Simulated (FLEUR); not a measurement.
# MnAu2 (I4/mmm) in FLEUR: a series of runs

The runs below take MnAu2 through band structure, equation of state, with r2SCAN.

All numbers are computed with FLEUR MaX-R8.1 (later development tree); they aren't measurements. Logs are shortened: lines on timing, memory, paths and dates and some standing lists are left out, and cuts for length are marked.

## 1. The crystal as given

Symmetry: I4/mmm, No. 139, tetragonal system. Conventional cell: a = 3.363 Å, b = 3.363 Å, c = 8.592 Å, α = 90.00°, β = 90.00°, γ = 90.00°. Around Au (site symmetry 4mm) lie 5 Au at 2.58 to 2.93 Å and 4 Mn at 2.70 Å. Around Mn (site symmetry 4/mmm) lie 10 Au at 2.70 to 3.01 Å.

## 2. Band structure, r2SCAN, collinear spin, ferromagnetic start

Contents of inp.xml:

```xml
<?xml version="1.0" encoding="UTF-8" standalone="no"?>
<fleurInput fleurInputVersion="0.39">
   <comment>
      MnAu2                                                                                               
   </comment>
   <calculationSetup>
      <cutoffs Kmax="4.34" Gmax="13.4" GmaxXC="13.4" numbands="0"/>
      <scfLoop itmax="80" minDistance="0.0001" maxIterBroyd="30" imix="Anderson" alpha="0.05" precondParam="0.0" spinf="2.0" sdNocoIR="T"/>
      <coreElectrons ctail="F" frcor="F" kcrel="0" coretail_lmax="0"/>
      <xcFunctional name="LibXC" relativisticCorrections="F">
         <LibXCName exchange="mgga_x_r2scan" correlation="mgga_c_r2scan"/>
         <AuxGGA exchange="117" correlation="130"/>
      </xcFunctional>
      <magnetism jspins="2"/>
      <soc l_soc="F" theta="0.0" phi="0.0" spav="F"/>
      <expertModes spex="0" secvar="F"/>
      <geometryOptimization l_f="F" forcealpha="1.0" forcemix="BFGS" epsdisp="0.00001" epsforce="0.00001"/>
      <ldaU l_linMix="F" mixParam="0.05" spinf="1.0"/>
   </calculationSetup>
   <cell>
      <bzIntegration valenceElectrons="53.0" mode="hist" fermiSmearingEnergy="0.00183747">
         <kPointListSelection listName="default-1"/>
         <!-- k-points included here -->
         <xi:include xmlns:xi="http://www.w3.org/2001/XInclude" href="kpts.xml"> </xi:include>
      </bzIntegration>
[... 34 lines left out ...]
         </electronConfig>
         <energyParameters s="4" p="4" d="3" f="4"/>
         <lo type="SCLO" l="0" n="3" eDeriv="0"/>
         <lo type="SCLO" l="1" n="3" eDeriv="0"/>
         <lo type="SCLO" l="1" n="3" eDeriv="1"/>
         <lo type="SCLO" l="2" n="3" eDeriv="2"/>
         <lo type="SCLO" l="3" n="4" eDeriv="2"/>
      </species>
   </atomSpecies>
   <atomGroups>
      <atomGroup species="Gold (Au)">
         <relPos label="                   1">-7.000/20.000 -7.000/20.000 .0000000000</relPos>
         <relPos label="                   2">7.000/20.000 7.000/20.000 .0000000000</relPos>
         <force calculate="T" relaxXYZ="TTT"/>
      </atomGroup>
      <atomGroup species="Manganese 4.001">
         <relPos label="                   3">.0000000000 .0000000000 .0000000000</relPos>
         <force calculate="T" relaxXYZ="TTT"/>
      </atomGroup>
   </atomGroups>
   <output dos="F" band="F" slice="F">
      <checks vchk="F" cdinf="F"/>
      <bandDOS minEnergy="-.5*Htr" maxEnergy="0.5*Htr" sigma="0.015" storeEVData="T"/>
      <vacuumDOS vacdos="F" integ="F" star="F" nstars="0" locx1="0.0" locy1="0.0" locx2="0.0" locy2="0.0" nstm="0" tworkf="0.0"/>
      <unfoldingBand unfoldBand="F" supercellX="1" supercellY="1" supercellZ="1"/>
      <plotting iplot="0" polar="F">
         <plot TwoD="T" vec1="  1.0  0.0  0.0" vec2="  0.0  1.0  0.0" vec3="  0.0  0.0  1.0" zero="  0.0  0.0  0.0" file="plot"/>
      </plotting>
      <chargeDensitySlicing numkpt="0" minEigenval="0.0" maxEigenval="0.0" nnne="0" pallst="F"/>
      <specialOutput eonly="F"/>
      <moessbauerParams electricFieldGradient="T" isomerShift="T" coreHyperfine="T" valenceHyperfine="T"/>
      <magneticCircularDichroism mcd="F" energyLo="-10.0" energyUp="0.0"/>
   </output>
  <!-- We include the file relax.xml here to enable relaxations (see documentation) -->
  <xi:include xmlns:xi="http://www.w3.org/2001/XInclude" href="relax.xml"> <xi:fallback/> </xi:include>
</fleurInput>
```

Contents of crystal.txt:

```
MnAu2
&input cartesian=F /
-1.6815000000  1.6815000000  4.2960000000
1.6815000000  -1.6815000000  4.2960000000
1.6815000000  1.6815000000  -4.2960000000
1.8897261246
1.0 1.0 1.0

3
79 0.6500000000  0.6500000000  0.0000000000
79 0.3500000000  0.3500000000  0.0000000000
25 0.0000000000  0.0000000000  0.0000000000 : 4.001

&kpt div1=11 div2=11 div3=11 gamma=T /
```

Contents of inp.xml (bands):

```
<?xml version="1.0" encoding="UTF-8" standalone="no"?>
<fleurInput fleurInputVersion="0.39">
   <comment>
      MnAu2                                                                                               
   </comment>
   <calculationSetup>
      <cutoffs Kmax="4.34" Gmax="13.4" GmaxXC="13.4" numbands="0"/>
      <scfLoop itmax="80" minDistance="0.0001" maxIterBroyd="30" imix="Anderson" alpha="0.05" precondParam="0.0" spinf="2.0" sdNocoIR="T"/>
      <coreElectrons ctail="F" frcor="F" kcrel="0" coretail_lmax="0"/>
      <xcFunctional name="LibXC" relativisticCorrections="F">
         <LibXCName exchange="mgga_x_r2scan" correlation="mgga_c_r2scan"/>
         <AuxGGA exchange="117" correlation="130"/>
      </xcFunctional>
      <magnetism jspins="2"/>
      <soc l_soc="F" theta="0.0" phi="0.0" spav="F"/>
      <expertModes spex="0" secvar="F"/>
      <geometryOptimization l_f="F" forcealpha="1.0" forcemix="BFGS" epsdisp="0.00001" epsforce="0.00001"/>
      <ldaU l_linMix="F" mixParam="0.05" spinf="1.0"/>
   </calculationSetup>
   <cell>
      <bzIntegration valenceElectrons="53.0" mode="hist" fermiSmearingEnergy="0.00183747">
         <kPointListSelection listName="path-1"/>
         <!-- k-points included here -->
         <xi:include xmlns:xi="http://www.w3.org/2001/XInclude" href="kpts.xml"> </xi:include>
      </bzIntegration>
[... 35 lines left out ...]
         <energyParameters s="4" p="4" d="3" f="4"/>
         <lo type="SCLO" l="0" n="3" eDeriv="0"/>
         <lo type="SCLO" l="1" n="3" eDeriv="0"/>
         <lo type="SCLO" l="1" n="3" eDeriv="1"/>
         <lo type="SCLO" l="2" n="3" eDeriv="2"/>
         <lo type="SCLO" l="3" n="4" eDeriv="2"/>
      </species>
   </atomSpecies>
   <atomGroups>
      <atomGroup species="Gold (Au)">
         <relPos label="                   1">-7.000/20.000 -7.000/20.000 .0000000000</relPos>
         <relPos label="                   2">7.000/20.000 7.000/20.000 .0000000000</relPos>
         <force calculate="T" relaxXYZ="TTT"/>
      </atomGroup>
      <atomGroup species="Manganese 4.001">
         <relPos label="                   3">.0000000000 .0000000000 .0000000000</relPos>
         <force calculate="T" relaxXYZ="TTT"/>
      </atomGroup>
   </atomGroups>
   <output dos="F" band="T" slice="F">
      <checks vchk="F" cdinf="F"/>
      <bandDOS minEnergy="-.5*Htr" maxEnergy="0.5*Htr" sigma="0.015" storeEVData="T"/>
      <vacuumDOS vacdos="F" integ="F" star="F" nstars="0" locx1="0.0" locy1="0.0" locx2="0.0" locy2="0.0" nstm="0" tworkf="0.0"/>
      <unfoldingBand unfoldBand="F" supercellX="1" supercellY="1" supercellZ="1"/>
      <plotting iplot="0" polar="F">
         <plot TwoD="T" vec1="  1.0  0.0  0.0" vec2="  0.0  1.0  0.0" vec3="  0.0  0.0  1.0" zero="  0.0  0.0  0.0" file="plot"/>
      </plotting>
      <chargeDensitySlicing numkpt="0" minEigenval="0.0" maxEigenval="0.0" nnne="0" pallst="F"/>
      <specialOutput eonly="F"/>
      <moessbauerParams electricFieldGradient="T" isomerShift="T" coreHyperfine="T" valenceHyperfine="T"/>
      <magneticCircularDichroism mcd="F" energyLo="-10.0" energyUp="0.0"/>
   </output>
  <!-- We include the file relax.xml here to enable relaxations (see documentation) -->
  <xi:include xmlns:xi="http://www.w3.org/2001/XInclude" href="relax.xml"> <xi:fallback/> </xi:include>
</fleurInput>
```

Potentials or basis: all-electron, FLAPW.

The run is started by

```console
> inpgen -f crystal.txt -profile fastHighL
> # inp.xml edited to the form shown
> fleur_MPI
> fleur_MPI   # second run, on inp.xml (bands)
```

Output:

```text
Welcome to FLEUR        (www.flapw.de)
      MaX-Release 8.1          (www.max-centre.eu)
 func_ids         498         497         498         497
 MetaGGA potential functional detected - V_tau will be computed
 Auxiliary Potential for radial basis: exchange=         117  correlation=         130
The functional 'Re-regularized SCAN exchange by Furness et al' is an exchange functional, it belongs to the 'MGGA' family and is defined in the reference(s):
[1] J. W. Furness, A. D. Kaplan, J. Ning, J. P. Perdew, and J. Sun.,  J. Phys. Chem. Lett. 11, 8208-8215 (2020)
[2] J. W. Furness, A. D. Kaplan, J. Ning, J. P. Perdew, and J. Sun.,  J. Phys. Chem. Lett. 11, 9248-9248 (2020)
The functional 'Re-regularized SCAN correlation by Furness et al' is a correlation functional, it belongs to the 'MGGA' family and is defined in the reference(s):
[1] J. W. Furness, A. D. Kaplan, J. Ning, J. P. Perdew, and J. Sun.,  J. Phys. Chem. Lett. 11, 8208-8215 (2020)
[2] J. W. Furness, A. D. Kaplan, J. Ning, J. P. Perdew, and J. Sun.,  J. Phys. Chem. Lett. 11, 9248-9248 (2020)
 Using same functional for VXC and EXC

 ========== k-point set info ==========
 Selected k-point list: default-1
 k-point list type: mesh
 11 x 11 x 11
 Number of k points: 126

 ------------Calculation Setup---------------------------
 Number of MPI-tasks      :            1
 Number of PE/node        :            1
 Number of OMP-threads    :            1
 Most efficient MPI parallelization for:
           1           2           3           6           7           9          14          18          21          42          63         126
 Additional eigenvalue parallelization possible
 Number of basis functions:          568
 Approximate size of matrices (H+S) per k-point:         0.005 GB
 --------------------------------------------------------
The functional 'Hammer, Hansen, and Norskov' is an exchange functional, it belongs to the 'GGA' family and is defined in the reference(s):
[1] B. Hammer, L. B. Hansen, and J. K. Nørskov.,  Phys. Rev. B 59, 7413 (1999)
The functional 'Perdew, Burke & Ernzerhof' is a correlation functional, it belongs to the 'GGA' family and is defined in the reference(s):
[1] J. P. Perdew, K. Burke, and M. Ernzerhof.,  Phys. Rev. Lett. 77, 3865 (1996)
[2] J. P. Perdew, K. Burke, and M. Ernzerhof.,  Phys. Rev. Lett. 78, 1396 (1997)
 Using same functional for VXC and EXC
 Using auxiliary GGA potential for the first iteration of MetaGGA calculation.
 Reset of history
 Reset of history
 Iteration:     1   Distance:      76.12140229 me/bohr^3
The functional 'Hammer, Hansen, and Norskov' is an exchange functional, it belongs to the 'GGA' family and is defined in the reference(s):
[1] B. Hammer, L. B. Hansen, and J. K. Nørskov.,  Phys. Rev. B 59, 7413 (1999)
The functional 'Perdew, Burke & Ernzerhof' is a correlation functional, it belongs to the 'GGA' family and is defined in the reference(s):
[1] J. P. Perdew, K. Burke, and M. Ernzerhof.,  Phys. Rev. Lett. 77, 3865 (1996)
[2] J. P. Perdew, K. Burke, and M. Ernzerhof.,  Phys. Rev. Lett. 78, 1396 (1997)
 Using same functional for VXC and EXC
 Iteration:     2   Distance:      69.92391001 me/bohr^3
The functional 'Hammer, Hansen, and Norskov' is an exchange functional, it belongs to the 'GGA' family and is defined in the reference(s):
[1] B. Hammer, L. B. Hansen, and J. K. Nørskov.,  Phys. Rev. B 59, 7413 (1999)
The functional 'Perdew, Burke & Ernzerhof' is a correlation functional, it belongs to the 'GGA' family and is defined in the reference(s):
[1] J. P. Perdew, K. Burke, and M. Ernzerhof.,  Phys. Rev. Lett. 77, 3865 (1996)
[2] J. P. Perdew, K. Burke, and M. Ernzerhof.,  Phys. Rev. Lett. 78, 1396 (1997)
 Using same functional for VXC and EXC
 Iteration:     3   Distance:      66.23133346 me/bohr^3
The functional 'Hammer, Hansen, and Norskov' is an exchange functional, it belongs to the 'GGA' family and is defined in the reference(s):
[1] B. Hammer, L. B. Hansen, and J. K. Nørskov.,  Phys. Rev. B 59, 7413 (1999)
The functional 'Perdew, Burke & Ernzerhof' is a correlation functional, it belongs to the 'GGA' family and is defined in the reference(s):
[1] J. P. Perdew, K. Burke, and M. Ernzerhof.,  Phys. Rev. Lett. 77, 3865 (1996)
[2] J. P. Perdew, K. Burke, and M. Ernzerhof.,  Phys. Rev. Lett. 78, 1396 (1997)
 Using same functional for VXC and EXC
 Iteration:     4   Distance:      24.29097954 me/bohr^3
The functional 'Hammer, Hansen, and Norskov' is an exchange functional, it belongs to the 'GGA' family and is defined in the reference(s):
[1] B. Hammer, L. B. Hansen, and J. K. Nørskov.,  Phys. Rev. B 59, 7413 (1999)
The functional 'Perdew, Burke & Ernzerhof' is a correlation functional, it belongs to the 'GGA' family and is defined in the reference(s):
[1] J. P. Perdew, K. Burke, and M. Ernzerhof.,  Phys. Rev. Lett. 77, 3865 (1996)
[2] J. P. Perdew, K. Burke, and M. Ernzerhof.,  Phys. Rev. Lett. 78, 1396 (1997)
 Using same functional for VXC and EXC
 Iteration:     5   Distance:      11.75360986 me/bohr^3
The functional 'Hammer, Hansen, and Norskov' is an exchange functional, it belongs to the 'GGA' family and is defined in the reference(s):
[... 81 lines left out ...]
 Using same functional for VXC and EXC
 Iteration:    17   Distance:       0.00359134 me/bohr^3
The functional 'Hammer, Hansen, and Norskov' is an exchange functional, it belongs to the 'GGA' family and is defined in the reference(s):
[1] B. Hammer, L. B. Hansen, and J. K. Nørskov.,  Phys. Rev. B 59, 7413 (1999)
The functional 'Perdew, Burke & Ernzerhof' is a correlation functional, it belongs to the 'GGA' family and is defined in the reference(s):
[1] J. P. Perdew, K. Burke, and M. Ernzerhof.,  Phys. Rev. Lett. 77, 3865 (1996)
[2] J. P. Perdew, K. Burke, and M. Ernzerhof.,  Phys. Rev. Lett. 78, 1396 (1997)
 Using same functional for VXC and EXC
 Iteration:    18   Distance:       0.00036731 me/bohr^3
The functional 'Hammer, Hansen, and Norskov' is an exchange functional, it belongs to the 'GGA' family and is defined in the reference(s):
[1] B. Hammer, L. B. Hansen, and J. K. Nørskov.,  Phys. Rev. B 59, 7413 (1999)
The functional 'Perdew, Burke & Ernzerhof' is a correlation functional, it belongs to the 'GGA' family and is defined in the reference(s):
[1] J. P. Perdew, K. Burke, and M. Ernzerhof.,  Phys. Rev. Lett. 77, 3865 (1996)
[2] J. P. Perdew, K. Burke, and M. Ernzerhof.,  Phys. Rev. Lett. 78, 1396 (1997)
 Using same functional for VXC and EXC
 Iteration:    19   Distance:       0.00030948 me/bohr^3
The functional 'Hammer, Hansen, and Norskov' is an exchange functional, it belongs to the 'GGA' family and is defined in the reference(s):
[1] B. Hammer, L. B. Hansen, and J. K. Nørskov.,  Phys. Rev. B 59, 7413 (1999)
The functional 'Perdew, Burke & Ernzerhof' is a correlation functional, it belongs to the 'GGA' family and is defined in the reference(s):
[1] J. P. Perdew, K. Burke, and M. Ernzerhof.,  Phys. Rev. Lett. 77, 3865 (1996)
[2] J. P. Perdew, K. Burke, and M. Ernzerhof.,  Phys. Rev. Lett. 78, 1396 (1997)
 Using same functional for VXC and EXC
 Iteration:    20   Distance:       0.00003185 me/bohr^3

 ********************************************************************
 Run finished successfully
 Stop message:
   all done
 ********************************************************************
```

Wall time 20 min (1 thread of Intel Xeon Platinum 8259CL at 2.50GHz (Skylake/Cascade Lake), shared host); peak memory 0.23 GiB.

What came out:

```
Free energy                                           : -1068077.6414 eV
Band gap along the path                               : none (metal or under the smearing width)
Net moment                                            : 4.17 μB per cell
Site moments                                          : Au +0.06; Mn +4.13 μB
Valence electrons inside the program's atomic spheres : Au 16.72; Mn 13.87 (radii Au 2.26, Mn 2.48 bohr)
```

Levels at the corners of the path, in eV from the Fermi level:
Spin up:
```
point  band 26  band 27  band 28  band 29  band 30  band 31
    Γ    -3.27    -2.61    -2.13     2.08     3.28     9.40
    X    -2.83    -1.96    -1.41     1.78     2.72     3.69
    Y    -2.89    -1.97    -0.75     1.20     1.52     3.18
    S    -2.69    -2.32    -2.06    -1.88    -1.75     7.58
    Γ    -3.27    -2.61    -2.13     2.08     3.28     9.40
    Z    -2.47    -2.17    -2.17    -1.71     5.02     5.02
   S1    -2.69    -2.32    -2.06    -1.88    -1.75     7.58
    N    -2.30    -2.22    -1.79    -1.75    -0.20     4.45
    P    -2.83    -2.58     0.90     0.90     1.77     2.98
   Y1    -2.89    -1.97    -0.75     1.20     1.52     3.18
    Z    -2.47    -2.17    -2.17    -1.71     5.02     5.02
    X    -2.83    -1.96    -1.41     1.78     2.72     3.69
    P    -2.83    -2.58     0.90     0.90     1.77     2.98
```
Spin down:
| point | band 22 | band 23 | band 24 | band 25 | band 26 | band 27 | band 28 | band 29 |
| --- | --- | --- | --- | --- | --- | --- | --- | --- |
| Γ | -4.46 | -3.46 | -0.85 | 1.45 | 1.45 | 1.80 | 2.33 | 3.39 |
| X | -3.01 | -2.45 | -1.30 | -0.57 | 1.59 | 1.76 | 2.65 | 2.94 |
| Y | -3.11 | -2.60 | -1.18 | -0.79 | 1.65 | 1.76 | 2.97 | 3.13 |
| S | -2.97 | -2.97 | -2.62 | -1.96 | 1.72 | 1.78 | 2.00 | 2.63 |
| Γ | -4.46 | -3.46 | -0.85 | 1.45 | 1.45 | 1.80 | 2.33 | 3.39 |
| Z | -3.22 | -3.22 | -2.44 | 1.65 | 2.11 | 2.11 | 2.27 | 2.46 |
| S1 | -2.97 | -2.97 | -2.62 | -1.96 | 1.72 | 1.78 | 2.00 | 2.63 |
| N | -3.10 | -2.93 | -2.53 | -0.10 | 1.20 | 1.88 | 2.06 | 2.70 |
| P | -3.06 | -2.43 | -0.85 | -0.85 | 1.34 | 2.52 | 2.52 | 2.94 |
| Y1 | -3.11 | -2.60 | -1.18 | -0.79 | 1.65 | 1.76 | 2.97 | 3.13 |
| Z | -3.22 | -3.22 | -2.44 | 1.65 | 2.11 | 2.11 | 2.27 | 2.46 |
| X | -3.01 | -2.45 | -1.30 | -0.57 | 1.59 | 1.76 | 2.65 | 2.94 |
| P | -3.06 | -2.43 | -0.85 | -0.85 | 1.34 | 2.52 | 2.52 | 2.94 |

Core levels (eV from the Fermi level):
| atom | levels |
| --- | --- |
| 1 Au | 1s1/2 -80657.6, 2s1/2 -14217.6, 2p1/2 -13630.5, 2p3/2 -11794.7, 3s1/2 -3353.6, 3p1/2 -3090.3, 3p3/2 -2685.2, 4s1/2 -726.1, 3d3/2 -2249.5, 3d5/2 -2162.5, 4p1/2 -613.9, 4p3/2 -516.7, 4d3/2 -333.5, 4d5/2 -315.5, 4f5/2 -80.6, 4f7/2 -76.8 |
| 2 Au | 1s1/2 -80657.6, 2s1/2 -14217.6, 2p1/2 -13630.5, 2p3/2 -11794.7, 3s1/2 -3353.6, 3p1/2 -3090.3, 3p3/2 -2685.2, 4s1/2 -726.1, 3d3/2 -2249.5, 3d5/2 -2162.5, 4p1/2 -613.9, 4p3/2 -516.7, 4d3/2 -333.5, 4d5/2 -315.5, 4f5/2 -80.6, 4f7/2 -76.8 |
| 3 Mn | 1s1/2 -6422.5, 2s1/2 -738.0, 2p1/2 -630.7, 2p3/2 -620.3 |

Caveat: the meta-GGA is that of a development version, with a GGA for the radial functions and cores and without core tails; spin-orbit coupling is left out, which moves the levels of the heavy elements.

## 3. Equation of state, r2SCAN, collinear spin, ferromagnetic start, 15.22 Å³/atom (volume scaled by 0.94)

Changes to inp.xml since step 2:

```diff
@@ -6,3 +6,3 @@
    <calculationSetup>
-      <cutoffs Kmax="4.34" Gmax="13.4" GmaxXC="13.4" numbands="0"/>
+      <cutoffs Kmax="4.47" Gmax="13.9" GmaxXC="13.9" numbands="0"/>
       <scfLoop itmax="80" minDistance="0.0001" maxIterBroyd="30" imix="Anderson" alpha="0.05" precondParam="0.0" spinf="2.0" sdNocoIR="T"/>
@@ -27,3 +27,3 @@
       <xi:include xmlns:xi="http://www.w3.org/2001/XInclude" href="sym.xml"> </xi:include>
-      <bulkLattice scale="1.0">
+      <bulkLattice scale="0.9795861087">
          <bravaisMatrix>
@@ -37,3 +37,3 @@
       <species name="Gold (Au)" element="Au" atomicNumber="79">
-         <mtSphere radius="2.26" gridPoints="747" logIncrement="0.018"/>
+         <mtSphere radius="2.19" gridPoints="747" logIncrement="0.018"/>
          <atomicCutoffs lmax="9" lnonsphr="9"/>
@@ -52,3 +52,3 @@
       <species name="Manganese 4.001" element="Mn" atomicNumber="25">
-         <mtSphere radius="2.48" gridPoints="819" logIncrement="0.015"/>
+         <mtSphere radius="2.4" gridPoints="819" logIncrement="0.015"/>
          <atomicCutoffs lmax="10" lnonsphr="10"/>
```

Potentials or basis: all-electron, FLAPW.

The run is started by

```console
> inpgen -f crystal.txt -profile fastHighL
> # inp.xml edited to the form shown
> fleur_MPI
```

Run time: 18 min. Hardware: 1 thread of Intel Xeon Platinum 8259CL at 2.50GHz (Skylake/Cascade Lake), shared host; peak memory 0.22 GiB.

It converged, with:

```yaml
Free_energy: -1068077.3922 eV
Band_gap_on_the_k_mesh: none (metal or under the smearing width)
Net_moment: 4.11 μB per cell
Site_moments: Au +0.08; Mn +4.02 μB
Valence_electrons_inside_the_program's_atomic_spheres: Au 16.49; Mn 13.79 (radii Au 2.19, Mn 2.4 bohr)
```

Caveat: the meta-GGA is that of a development version, with a GGA for the radial functions and cores and without core tails.

## 4. Equation of state, r2SCAN, collinear spin, ferromagnetic start, 15.55 Å³/atom (volume scaled by 0.96)

Changes to inp.xml since step 3:

```diff
@@ -27,3 +27,3 @@
       <xi:include xmlns:xi="http://www.w3.org/2001/XInclude" href="sym.xml"> </xi:include>
-      <bulkLattice scale="0.9795861087">
+      <bulkLattice scale="0.9864848297">
          <bravaisMatrix>
```

The run is started by

```console
> inpgen -f crystal.txt -profile fastHighL
> # inp.xml edited to the form shown
> fleur_MPI
```

It took 18 min on 1 thread of Intel Xeon Platinum 8259CL at 2.50GHz (Skylake/Cascade Lake), shared host; peak memory 0.23 GiB.

Results (log left out):

```yaml
Free_energy: -1068077.5001 eV
Band_gap_on_the_k_mesh: none (metal or under the smearing width)
Net_moment: 4.13 μB per cell
Site_moments: Au +0.07; Mn +4.05 μB
Valence_electrons_inside_the_program's_atomic_spheres: Au 16.47; Mn 13.75 (radii Au 2.19, Mn 2.4 bohr)
```

Caveat: the meta-GGA is that of a development version, with a GGA for the radial functions and cores and without core tails.

(Part 1 of 2 ends here.)
